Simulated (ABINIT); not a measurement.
# Sn2Ir (Fm-3m) in ABINIT: a series of runs

One crystal, Sn2Ir, is run at these levels: LDA; tasks: relaxation of cell and atoms, single point.

All numbers are computed with ABINIT 10.8.3 (patched build); they aren't measurements. Logs are shortened: lines on timing, memory, paths and dates and some standing lists are left out, and cuts for length are marked. The log counts tension as positive stress, the text compression.

## Step 1: The structure

It takes space group Fm-3m (No. 225, cubic). The conventional cell has a = 6.338 Å, b = 6.338 Å, c = 6.338 Å, α = 90.00°, β = 90.00°, γ = 90.00°. Around Ir (site symmetry m-3m) lie 8 Sn at 2.74 Å. Sn (site symmetry -43m) is surrounded by 4 Ir at 2.74 Å.

## Step 2: Relaxation of cell and atoms, LDA

Input file run.abi:

```
pp_dirpath "./"
pseudos "Ir.hgh, Sn.hgh"

acell 3*1.0
rprim
     0.0000000000     5.9885420889     5.9885420889
     5.9885420889     0.0000000000     5.9885420889
     5.9885420889     5.9885420889     0.0000000000
ntypat 2
znucl 77 50
natom 3
typat 1 2 2
chkprim 0
chksymtnons 0
tolsym 1.0e-6
xred
            0.0            0.0            0.0
            3/4            3/4            3/4
            1/4            1/4            1/4

ecut 22.0
ecutsm 0.5

kptopt 1
ngkpt 5 5 5
nshiftk 1
shiftk 0.0 0.0 0.0

ixc 7

nband 13
occopt 3
tsmear 0.00183747

nstep 80
tolvrs 1.0e-12

iomode 3
prteig 0
prtebands 0
prtwf 0
prtden 0

ionmov 2
optcell 2
ntime 50
tolmxf 2.0e-5
dilatmx 1.08
```

Potentials or basis: HGH LDA.

Launch:

```bash
> abinit run.abi > log 2>&1
```

run.abo:

```text
.Version 10.8.3 of ABINIT
 Symmetries : space group Fm -3 m (#225); Bravais cF (face-center cubic)
================================================================================
 Values of the parameters that define the memory need of the present run
     intxc =       0    ionmov =       2      iscf =       7    lmnmax =       6
     lnmax =       6     mgfft =      40  mpssoang =       3    mqgrid =    3001
     natom =       3  nloc_mem =       1    nspden =       1   nspinor =       1
    nsppol =       1      nsym =      48    n1xccc =       0    ntypat =       2
    occopt =       3   xclevel =       1
       mpw =        2678          nfft =       64000          nkpt =          10
================================================================================
================================================================================

--------------------------------------------------------------------------------
------------- Echo of variables that govern the present computation ------------
--------------------------------------------------------------------------------
 -outvars: echo values of preprocessed input variables --------
            acell      1.0000000000E+00  1.0000000000E+00  1.0000000000E+00 Bohr
              amu      1.92220000E+02  1.18710000E+02
          chkprim           0
      chksymtnons           0
          dilatmx      1.08000000E+00
             ecut      2.20000000E+01 Hartree
           ecutsm      5.00000000E-01 Hartree
           ionmov           2
              ixc           7
         kptrlatt        5    0    0      0    5    0      0    0    5
          kptrlen      4.23453872E+01
            natom           3
            nband          13
            ngfft          40      40      40
             nkpt          10
            nstep          80
             nsym          48
            ntime          50
           ntypat           2
           occopt           3
          optcell           2
           prtden           0
        prtebands           0
           prteig           0
            prtwf           0
            rprim      0.0000000000E+00  5.9885420889E+00  5.9885420889E+00
                       5.9885420889E+00  0.0000000000E+00  5.9885420889E+00
                       5.9885420889E+00  5.9885420889E+00  0.0000000000E+00
          spgroup         225
           tolmxf      2.00000000E-05
           tolsym      1.00000000E-06
           tolvrs      1.00000000E-12
           tsmear      1.83747000E-03 Hartree
            typat      1  2  2
           xangst      0.0000000000E+00  0.0000000000E+00  0.0000000000E+00
                       4.7534999967E+00  4.7534999967E+00  4.7534999967E+00
                       1.5844999989E+00  1.5844999989E+00  1.5844999989E+00
            xcart      0.0000000000E+00  0.0000000000E+00  0.0000000000E+00
                       8.9828131333E+00  8.9828131333E+00  8.9828131333E+00
                       2.9942710445E+00  2.9942710444E+00  2.9942710445E+00
             xred      0.0000000000E+00  0.0000000000E+00  0.0000000000E+00
                       7.5000000000E-01  7.5000000000E-01  7.5000000000E-01
                       2.5000000000E-01  2.5000000000E-01  2.5000000000E-01
            znucl       77.00000   50.00000

================================================================================

 chkinp: Checking input parameters for consistency.

================================================================================
== DATASET  1 ==================================================================

--- !DatasetInfo
iteration_state: {dtset: 1, }
dimensions: {natom: 3, nkpt: 10, mband: 13, nsppol: 1, nspinor: 1, nspden: 1, mpw: 2678, }
cutoff_energies: {ecut:  22.0, pawecutdg:  -1.0, }
electrons: {nelect:   1.70000000E+01, charge:   0.00000000E+00, occopt:   3.00000000E+00, tsmear:   1.83747000E-03, }
meta: {optdriver: 0, ionmov: 2, optcell: 2, iscf: 7, paral_kgb: 0, }
...

 Exchange-correlation functional for the present dataset will be:
  LDA: Perdew-Wang 92 LSD fit to Ceperley-Alder data - ixc=7
  J.P.Perdew and Y.Wang, PRB 45, 13244 (1992)

 Real(R)+Recip(G) space primitive vectors, cartesian coordinates (Bohr,Bohr^-1):
 R(1)=  0.0000000  5.9885421  5.9885421  G(1)= -0.0834928  0.0834928  0.0834928
 R(2)=  5.9885421  0.0000000  5.9885421  G(2)=  0.0834928 -0.0834928  0.0834928
 R(3)=  5.9885421  5.9885421  0.0000000  G(3)=  0.0834928  0.0834928 -0.0834928
 Unit cell volume ucvol=  4.2952981E+02 bohr^3
 Angles (23,13,12)=  6.00000000E+01  6.00000000E+01  6.00000000E+01 degrees

 getcut: wavevector=  0.0000  0.0000  0.0000  ngfft=  40  40  40
         ecut(hartree)=     25.661   => boxcut(ratio)=   2.07121

--- Pseudopotential description ------------------------------------------------
- pspini: atom type   1  psp file is ./Ir.hgh
  77.00000   9.00000     10605                znucl, zion, pspdat
    3    1    2    0      2001   0.00000      pspcod,pspxc,lmax,lloc,mmax,r2well

 pspatm : COMMENT -
  the projectors are not normalized,
  so that the KB energies are not consistent with
  definition in PRB44, 8503 (1991).
  However, this does not influence the results obtained hereafter.

- pspini: atom type   2  psp file is ./Sn.hgh
  50.00000   4.00000     10605                znucl, zion, pspdat
    3    1    2    0      2001   0.00000      pspcod,pspxc,lmax,lloc,mmax,r2well

 pspatm : COMMENT -
  the projectors are not normalized,
  so that the KB energies are not consistent with
  definition in PRB44, 8503 (1991).
  However, this does not influence the results obtained hereafter.

   2.01047216E+03                                ecore*ucvol(ha*bohr**3)
--------------------------------------------------------------------------------

================================================================================

=== [ionmov= 2] Broyden-Fletcher-Goldfarb-Shanno method (forces)
================================================================================

--- Iteration: ( 1/50) Internal Cycle: (1/1)
--------------------------------------------------------------------------------

---SELF-CONSISTENT-FIELD CONVERGENCE--------------------------------------------

--- !BeginCycle
iteration_state: {dtset: 1, itime: 1, icycle: 1, }
solver: {iscf: 7, nstep: 80, nline: 4, wfoptalg: 0, }
tolerances: {tolvrs: 1.00E-12, }
...

     iter   Etot(hartree)      deltaE(h)  residm     vres2
 ETOT  1  -26.154321697536    -2.615E+01 1.555E-01 5.649E+03
 ETOT  2  -25.652833558583     5.015E-01 6.810E-02 7.241E+03
 ETOT  3  -27.406981322470    -1.754E+00 3.257E-02 3.970E+02
 ETOT  4  -27.505763484424    -9.878E-02 5.113E-03 2.617E+01
 ETOT  5  -27.504487717376     1.276E-03 1.475E-03 2.271E+01
 ETOT  6  -27.510650115644    -6.162E-03 1.138E-03 8.938E-02
 ETOT  7  -27.510621893463     2.822E-05 1.850E-03 2.162E-01
 ETOT  8  -27.510679412601    -5.752E-05 1.629E-03 4.039E-04
 ETOT  9  -27.510679553922    -1.413E-07 1.192E-03 1.412E-07
 ETOT 10  -27.510679554150    -2.281E-10 1.006E-03 1.224E-09
 ETOT 11  -27.510679554156    -5.645E-12 8.584E-04 1.223E-09
 ETOT 12  -27.510679554157    -8.740E-13 2.217E-04 4.663E-11
 ETOT 13  -27.510679554157    -1.918E-13 5.101E-04 2.361E-14

 At SCF step   13       vres2   =  2.36E-14 < tolvrs=  1.00E-12 =>converged.

 Cartesian components of stress tensor (hartree/bohr^3)
  sigma(1 1)=  8.89859306E-05  sigma(3 2)=  0.00000000E+00
  sigma(2 2)=  8.89859306E-05  sigma(3 1)=  0.00000000E+00
  sigma(3 3)=  8.89859306E-05  sigma(2 1)=  0.00000000E+00
[... 355 lines left out ...]
  0.00000000000000E+00  0.00000000000000E+00  0.00000000000000E+00
  7.50000000000000E-01  7.50000000000000E-01  7.50000000000000E-01
  2.50000000000000E-01  2.50000000000000E-01  2.50000000000000E-01
 Cartesian forces (fcart) [Ha/bohr]; max,rms= 0.00000E+00 0.00000E+00 (free atoms)
 -0.00000000000000E+00 -0.00000000000000E+00 -0.00000000000000E+00
 -0.00000000000000E+00 -0.00000000000000E+00 -0.00000000000000E+00
 -0.00000000000000E+00 -0.00000000000000E+00 -0.00000000000000E+00
 Gradient of E wrt nuclear positions in reduced coordinates (gred)
  0.00000000000000E+00  0.00000000000000E+00  0.00000000000000E+00
  0.00000000000000E+00  0.00000000000000E+00  0.00000000000000E+00
  0.00000000000000E+00  0.00000000000000E+00  0.00000000000000E+00
 Scale of Primitive Cell (acell) [bohr]
  8.40678330368728E+00  8.40678330368728E+00  8.40678330368728E+00
 Real space primitive translations (rprimd) [bohr]
  0.00000000000000E+00  5.94449348200312E+00  5.94449348200312E+00
  5.94449348200312E+00  0.00000000000000E+00  5.94449348200312E+00
  5.94449348200312E+00  5.94449348200312E+00  0.00000000000000E+00
 Unitary Cell Volume (ucvol) [Bohr^3]=  4.20121165131892E+02
 Angles (23,13,12)= [degrees]
  6.00000000000000E+01  6.00000000000000E+01  6.00000000000000E+01
 Lengths [Bohr]
  8.40678330368728E+00  8.40678330368728E+00  8.40678330368728E+00
 Stress tensor in cartesian coordinates (strten) [Ha/bohr^3]
  4.42655813392978E-09  0.00000000000000E+00  0.00000000000000E+00
  0.00000000000000E+00  4.42655813566450E-09  0.00000000000000E+00
  0.00000000000000E+00  0.00000000000000E+00  4.42655813913395E-09
 Total energy (etotal) [Ha]= -2.75111032839293E+01

 Difference of energy with previous step (new-old):
           Absolute (Ha)=-5.31304E-09
           Relative     =-1.93124E-10

 At Broyd/MD step   4, gradients are converged :
  max grad (force/stress) = 4.4266E-07 < tolmxf= 2.0000E-05 ha/bohr (free atoms)

================================================================================

 ----iterations are completed or convergence reached----

 Mean square residual over all n,k,spin=   38.516E-09; max=  47.300E-07
 reduced coordinates (array xred) for    3 atoms
       0.000000000000      0.000000000000      0.000000000000
       0.750000000000      0.750000000000      0.750000000000
       0.250000000000      0.250000000000      0.250000000000
 rms dE/dt=  0.0000E+00; max dE/dt=  0.0000E+00; dE/dt below (all hartree)
    1       0.000000000000      0.000000000000      0.000000000000
    2       0.000000000000      0.000000000000      0.000000000000
    3       0.000000000000      0.000000000000      0.000000000000

 cartesian coordinates (angstrom) at end:
    1      0.00000000000000     0.00000000000000     0.00000000000000
    2      4.71853571835510     4.71853571835510     4.71853571835510
    3      1.57284523945170     1.57284523945170     1.57284523945170

 cartesian forces (hartree/bohr) at end:
    1     -0.00000000000000    -0.00000000000000    -0.00000000000000
    2     -0.00000000000000    -0.00000000000000    -0.00000000000000
    3     -0.00000000000000    -0.00000000000000    -0.00000000000000
 frms,max,avg= 0.0000000E+00 0.0000000E+00   0.000E+00  0.000E+00  0.000E+00 h/b

 cartesian forces (eV/Angstrom) at end:
    1     -0.00000000000000    -0.00000000000000    -0.00000000000000
    2     -0.00000000000000    -0.00000000000000    -0.00000000000000
    3     -0.00000000000000    -0.00000000000000    -0.00000000000000
 frms,max,avg= 0.0000000E+00 0.0000000E+00   0.000E+00  0.000E+00  0.000E+00 e/A
 length scales=  8.406783303687  8.406783303687  8.406783303687 bohr
              =  4.448678138293  4.448678138293  4.448678138293 angstroms
 Fermi (or HOMO) energy (hartree) =   0.06680   Average Vxc (hartree)=  -0.36225
 Eigenvalues (hartree) for nkpt=  10  k points:
 kpt#   1, nband= 13, wtk=  0.00800, kpt=  0.0000  0.0000  0.0000 (reduced coord)
  -0.36127   -0.09175   -0.09175   -0.09175   -0.00772   -0.00664   -0.00664    0.20765
   0.20765    0.20765    0.22842    0.22842    0.22842
      occupation numbers for kpt#   1
   2.00000    2.00000    2.00000    2.00000    2.00000    2.00000    2.00000    0.00000
   0.00000    0.00000    0.00000    0.00000    0.00000
 prteigrs : prtvol=0 or 1, do not print more k-points.

--- !EnergyTerms
iteration_state     : {dtset: 1, itime: 4, icycle: 1, }
comment             : Components of total free energy in Hartree
kinetic             :  1.81625138795747E+01
hartree             :  4.73054200119068E+00
xc                  : -5.99673724227621E+00
Ewald energy        : -2.81117158424728E+01
psp_core            :  4.78545793088174E+00
local_psp           : -8.59687512530975E+00
non_local_psp       : -1.24838702482004E+01
internal            : -2.75106846466120E+01
'-kT*entropy'       : -4.18637317254417E-04
total_energy        : -2.75111032839293E+01
total_energy_eV     : -7.48615257512075E+02
band_energy         : -1.29073211291779E+00
...

 Cartesian components of stress tensor (hartree/bohr^3)
  sigma(1 1)=  4.42655813E-09  sigma(3 2)=  0.00000000E+00
  sigma(2 2)=  4.42655814E-09  sigma(3 1)=  0.00000000E+00
  sigma(3 3)=  4.42655814E-09  sigma(2 1)=  0.00000000E+00

-Cartesian components of stress tensor (GPa)         [Pressure= -1.3023E-04 GPa]
- sigma(1 1)=  1.30233837E-04  sigma(3 2)=  0.00000000E+00
- sigma(2 2)=  1.30233837E-04  sigma(3 1)=  0.00000000E+00
- sigma(3 3)=  1.30233837E-04  sigma(2 1)=  0.00000000E+00

== END DATASET(S) ==============================================================
================================================================================

 -outvars: echo values of variables after computation  --------
            acell      8.4067833037E+00  8.4067833037E+00  8.4067833037E+00 Bohr
           etotal     -2.7511103284E+01
            fcart     -0.0000000000E+00 -0.0000000000E+00 -0.0000000000E+00
                      -0.0000000000E+00 -0.0000000000E+00 -0.0000000000E+00
                      -0.0000000000E+00 -0.0000000000E+00 -0.0000000000E+00
            rprim      0.0000000000E+00  7.0710678119E-01  7.0710678119E-01
                       7.0710678119E-01  0.0000000000E+00  7.0710678119E-01
                       7.0710678119E-01  7.0710678119E-01  0.0000000000E+00
           strten      4.4265581339E-09  4.4265581357E-09  4.4265581391E-09
                       0.0000000000E+00  0.0000000000E+00  0.0000000000E+00
           xangst      0.0000000000E+00  0.0000000000E+00  0.0000000000E+00
                       4.7185357184E+00  4.7185357184E+00  4.7185357184E+00
                       1.5728452395E+00  1.5728452395E+00  1.5728452395E+00
             xred      0.0000000000E+00  0.0000000000E+00  0.0000000000E+00
                       7.5000000000E-01  7.5000000000E-01  7.5000000000E-01
                       2.5000000000E-01  2.5000000000E-01  2.5000000000E-01
 Calculation completed.
```

It took 27 s on 1 thread of Intel Xeon 6975P-C (Granite Rapids), shared host; peak memory 0.07 GiB.

Results:

```yaml
Free_energy: -748.6153 eV
Relaxed_volume: 20.75 Å³/atom
Relaxed_cell: a = 4.449 Å, b = 4.449 Å, c = 4.449 Å, α = 60.00°, β = 60.00°, γ = 60.00°
Space_group_after_relaxing_to_0.05_Å: Fm-3m (No. 225)
Energy_gained_by_relaxing: 3.8 meV/atom
Ionic_steps: 4
Pressure_after_relaxing: 0.0 GPa
Band_gap_on_the_k_mesh: none (metal or under the smearing width)
```

The path:
```csv
step,energy change (eV),largest force (eV/Å),pressure (GPa),volume (Å³)
1,0.0000,0.0000,-2.62,63.65
2,-0.0068,0.0000,-1.68,63.14
3,-0.0115,0.0000,0.01,62.25
4,-0.0115,0.0000,0.00,62.26
```

Final structure:
```
Ir Sn
1.0
     0.00000    3.14569    3.14569
     3.14569    0.00000    3.14569
     3.14569    3.14569    0.00000
Ir Sn
1 2
Direct
  0.00000 0.00000 0.00000
  0.75000 0.75000 0.75000
  0.25000 0.25000 0.25000
```

Caveat: HGH potentials are hard and often keep d shells in the core, so these values are rough. Spin-orbit coupling is left out, which matters for the levels of Ir.

## Step 3: Single point, LDA (cell relaxed)

Input file run.abi:

```
# Pseudopotentials
pp_dirpath "./"
pseudos "Ir.hgh, Sn.hgh"

# Structure
acell 4.4486781398 4.4486781398 4.4486781398 Angstrom
rprim
     0.0000000000     0.7071067812     0.7071067812
     0.7071067812     0.0000000000     0.7071067812
     0.7071067812     0.7071067812     0.0000000000
ntypat 2
znucl 77 50
natom 3
typat 1 2 2
xcart
     0.0000000000     0.0000000000     0.0000000000
     4.7185357200     4.7185357200     4.7185357200
     1.5728452400     1.5728452400     1.5728452400 Angstrom
chkprim 0
chksymtnons 0
tolsym 1.0e-6

# Plane-wave basis
ecut 22.0

# k points
kptopt 1
ngkpt 5 5 5
nshiftk 1
shiftk 0.0 0.0 0.0

# Exchange and correlation
ixc 7

# Bands and occupations
nband 13
occopt 3
tsmear 0.05 eV

# SCF cycle
nstep 100
tolvrs 1.0e-10

# Output
iomode 3
prtwf 0
prteig 0
prtebands 0
prtvol 2
prtden 1
prtvha 1
prtvclmb 1
prtpot 1
prtelf 1
```

Potentials or basis: HGH LDA.

Launch:

```bash
> abinit run.abi > log 2>&1
```

It took 6.5 s on 1 thread of Intel Xeon 6975P-C (Granite Rapids), shared host; peak memory 0.07 GiB.

The run converged. Its results:

```
Free energy                                           : -748.6156 eV
Pressure                                              : 0.0 GPa
Band gap on the k mesh                                : none (metal or under the smearing width)
Valence electrons inside the program's atomic spheres : Ir 5.71; Sn 1.05
```

Levels at points of the mesh, in eV from the Fermi level:
| k point | band 5 | band 6 | band 7 | band 8 | band 9 | band 10 | band 11 | band 12 |
| --- | --- | --- | --- | --- | --- | --- | --- | --- |
| (0.00, 0.00, 0.00) | -2.03 | -2.00 | -2.00 | 3.83 | 3.83 | 3.83 | 4.40 | 4.47 |

Caveat: HGH potentials are hard and often keep d shells in the core, so these values are rough.
